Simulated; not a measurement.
A plane-wave DFT run (scalar-relativistic PAW potentials unless the input names others): input and command.

```yaml
crystal:
  lattice:
    - [3.8679403904, 0.0, 0.0]
    - [0.0, 3.8679403904, 0.0]
    - [-1.9339701952, 0.0, 2.1301811675]
  atoms:
    - { symbol: Al, position: [0.0, 0.0, 0.0] }
    - { symbol: Al, position: [0.5, 0.5, 0.0] }
basis:
  ecutwfc: 420
kpoints:
  mp_grid: { grid: [9, 9, 16], kspacing: 0.3 }
hamiltonian:
  xc: pbe
scf:
  occupations: { method: gaussian, width: 0.1 }
  max_iter: 75
output:
  forces: true
  eigenvalues: true
  stress: true
relax:
  adjacent_minimum: "off"
  f_tol: 0.01
  max_steps: 50
  cell: { fix: [a, b, gamma], stress_tol: 0.1 }
```

```bash
dft run input.yaml --threads 4 --pin off --max-ram 8192MiB --backend cpu --events-out ev --progress --plain --runs-dir out
```

**Question.** What will the program do with this input?

**Answer.** The program refuses it, because of a mesh typed together with a spacing (kpoints.mp_grid.kspacing: not typed → 0.3). Without that key it is accepted.

Abridged log:
```
Error: invalid value for `kpoints.mp_grid.kspacing`: mutually exclusive with `grid` — set one or the other
```